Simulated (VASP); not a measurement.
Wanted: the native input for a VASP 6.6.1 run.

```yaml
Task: electric field gradients
Functional: PBE
Potentials_or_basis: VASP PAW PBE potentials, release 64 (Si, S)
Cutoff: 520 eV
k_mesh: 5 × 4 × 5
Occupations: fermi-dirac, width 0.02 eV
Spin: no spin polarisation
Dipole_correction: no
Further_INCAR_settings: ALGO = Fast; EDIFF = 1e-08; NBANDS = 44
```

The structure of SiS2 lies in POSCAR:

```
SiS2
1.0
    6.4239786121      0.0000000000      0.0000000000
    0.0000000000      7.9468562100      0.0000000000
   -1.4298059042      0.0000000000      5.7030704257
Si S
4 8
Direct
    0.1165934100      0.3645309400      0.6125687800
    0.8834065900      0.8645309400      0.8874312200
    0.8834065900      0.6354690600      0.3874312200
    0.1165934100      0.1354690600      0.1125687800
    0.2213822600      0.6032223500      0.5143794100
    0.7786177400      0.1032223500      0.9856205900
    0.7786177400      0.3967776500      0.4856205900
    0.2213822600      0.8967776500      0.0143794100
    0.2422652300      0.1464350100      0.4841640800
    0.7577347700      0.6464350100      0.0158359200
    0.7577347700      0.8535649900      0.5158359200
    0.2422652300      0.3535649900      0.9841640800
```

The cell comes from a database or a generator and needn't be the stable form of this composition.

The input as run:

INCAR

```
PREC = Accurate
ENCUT = 520
EDIFF = 1E-8
ISMEAR = -1
SIGMA = 0.02
LREAL = F
LASPH = T
NELM = 100
ALGO = Fast
ISIF = 2
LWAVE = F
LCHARG = F
GGA = PE
LEFG = T
NBANDS = 44
```

KPOINTS

```
Automatic mesh
0
Gamma
  5 4 5
```

Potentials or basis: VASP PAW PBE potentials, release 64 (Si, S).

Launch:

```console
$ cat potpaw_PBE.64/Si/POTCAR potpaw_PBE.64/S/POTCAR > POTCAR
$ mpirun -np 1 vasp_std > vasp.out
```

It gave:

| Quantity | Value |
| --- | --- |
| Pressure | 1.8 GPa |
| Largest force | 0.286 eV/Å |
| Band gap on the k mesh | 3.28 eV, indirect (least direct gap 3.46 eV) |

Caveat: an odd mesh through Γ misses points on the zone boundary, where band edges often lie; this functional lacks dispersion, which binds the layers, so the pressure and a relaxed spacing across them are unreliable.

Wall time 9.7 min on 1 thread of Intel(R) Xeon(R) Platinum 8375C CPU @ 2.90GHz (Ice Lake), with other jobs on the host, peak memory 0.58 GiB.
